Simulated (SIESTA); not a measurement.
CoO under changes of volume

One of the cells (9.578 Å³/atom); the others are scaled copies at fixed shape and fractional positions:

```
Co O
1.0
     1.50547    0.86918    2.43993
    -1.50547    0.86918    2.43993
     0.00000   -1.73837    2.43993
Co O
1 1
Direct
  0.00000 0.00000 0.00000
  0.50000 0.50000 0.50000
```

The cell is a database's computed one.

| Item | Value |
| --- | --- |
| Program | SIESTA 5.4.2 |
| Functional | LDA |
| Potentials or basis | PseudoDojo 0.4 standard (LDA files) |
| Basis | DZP (energy shift 0.003 Ry; two zetas on semicore shells) |
| Grid cutoff | 800 Ry |
| Energy shift | 0.003 Ry |
| k mesh | 8 × 8 × 8 |
| Occupations | fermi-dirac, width 0.05 eV |
| Spin | collinear spin, ferromagnetic start |
| Starting moments | [2.0, 0.0] μB |

```csv
volume (Å³/atom),energy over the lowest point (meV/atom),pressure (GPa),moment (μB per cell)
9.003,0.00,-7.7,2.62
9.195,10.56,-10.7,2.75
9.387,25.19,-14.1,2.80
9.578,44.01,-17.1,2.83
9.770,66.44,-19.8,2.87
9.961,91.84,-22.1,2.91
10.153,?,?,?
```

**Question.** What does the run at 10.153 Å³/atom give?

**Answer.** Energy over the lowest point 119.51 meV/atom; pressure -24.1 GPa; moment 2.95 μB per cell.

Worked out: A Birch-Murnaghan fit of order 3 (a polynomial in V^(-2/3)) to the other rows has no minimum within the range. It gives 120.39 meV/atom at 10.153 Å³/atom, against the run's 119.51, and -dE/dV = -24.9 GPa, against -24.1. A parabola through the other rows of the moment, of slope -0.0448 μB per Å³/atom there, extrapolates to 2.90 μB, against the run's 2.95.

Energies are extrapolated to zero smearing.

Caveats: short orbitals over semicore shells can move pressures by several GPa; the basis of atomic orbitals isn't converged, which shifts pressures, moduli and gaps; a cell with one magnetic atom can't hold antiferromagnetic order, which such compounds often take.

Time and hardware: 7 timed runs behind this (LDA single point; inputs of 2 atoms) needed 61 s to 2.3 min of wall time each (median 68 s), on one thread of Arm Neoverse V2. Launch command of the longest: `siesta CoO.fdf > CoO.out 2>&1`. The hosts were shared, so the times are rough.
